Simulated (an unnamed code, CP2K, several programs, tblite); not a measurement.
Energy against volume for K₂S₃ (started from an entry of an open crystallographic database), at fixed shape and fractional coordinates, computed by several methods (PBE and r2SCAN, where shown, with plane waves in the unnamed code); the cell shown is that of r2SCAN. With free coordinates or axes held, a curve is too stiff, and on another method's shape its minimum isn't the method's own volume. Space group Cmc2_1 (No. 36), orthorhombic; a = 7.310 Å, b = 10.032 Å, c = 7.440 Å in the conventional setting, 27.28 Å³ an atom. K is surrounded by 7 S at 3.21–3.33 Å; K is surrounded by 8 S at 3.10–3.53 Å; S is surrounded by 1 S at 2.09 Å and 6 K at 3.20–3.36 Å; S is surrounded by 2 S at 2.09 Å and 3 K at 3.10–3.53 Å. Spin-unpolarised throughout; all numbers are computed. Energies count from each curve's lowest point; fits are third-order Birch-Murnaghan.

```
K S
1.0
     3.65492   -5.01609    0.00000
     3.65492    5.01609    0.00000
     0.00000    0.00000    7.44027
K S
4 6
Cartesian
  3.6549 0.7983 6.2657
  3.6549 -0.7983 2.5456
  3.6549 -3.9544 0.8399
  3.6549 3.9544 4.5601
  1.6747 -1.5828 -0.0090
  5.6351 1.5828 3.7111
  5.6351 -1.5828 -0.0090
  1.6747 1.5828 3.7111
  3.6549 2.9904 1.1659
  3.6549 -2.9904 4.8861
```

GFN2-xTB (tblite), on the shape of the cell shown, as a cluster of 80 atoms at the zone centre:
```csv
V (Å³/atom),E (meV/atom)
24.007,24.27
25.644,3.64
27.281,0.00
28.918,8.09
30.555,24.73
```
V₀ = 26.89 Å³ an atom and B₀ = 21 GPa.

r2SCAN, on the shape of its own relaxed cell:
```
V (Å³/atom)  E (meV/atom)
     25.644         11.64
     26.463          2.74
     27.281          0.00
     28.099          2.48
     28.918          9.40
```
V₀ = 27.28 Å³ an atom and B₀ = 34 GPa.

PBE/DZVP (CP2K), on the shape of the cell shown:
```csv
V (Å³/atom),E (meV/atom)
24.007,74.05
25.644,22.40
27.281,0.42
28.918,0.00
30.555,15.30
```
V₀ = 28.12 Å³ an atom and B₀ = 31 GPa.

PBE/SZV (CP2K), on the shape of the cell shown:

| V (Å³/atom) | E (meV/atom) |
| --- | --- |
| 24.007 | 237.66 |
| 25.644 | 121.91 |
| 27.281 | 50.99 |
| 28.918 | 13.18 |
| 30.555 | 0.00 |

The lowest point is an end point, so the minimum isn't bracketed.

PBE, on the shape of its own relaxed cell:
```csv
V (Å³/atom),E (meV/atom)
26.776,10.59
27.631,2.50
28.485,0.00
29.340,2.25
30.194,8.54
```
V₀ = 28.48 Å³ an atom and B₀ = 30 GPa.

Wall times, where recorded: PBE single point in the unnamed code (5 runs, 10 atoms), 9 to 11 s each on 2 threads; r2SCAN single point in the unnamed code (5 runs, 10 atoms), 20 to 23 s each on 2 threads. They ran on AMD EPYC 7R43 (Zen 3). Each time covers all that its run computed. The hosts were shared, so the times are rough. The unnamed code was a development build.
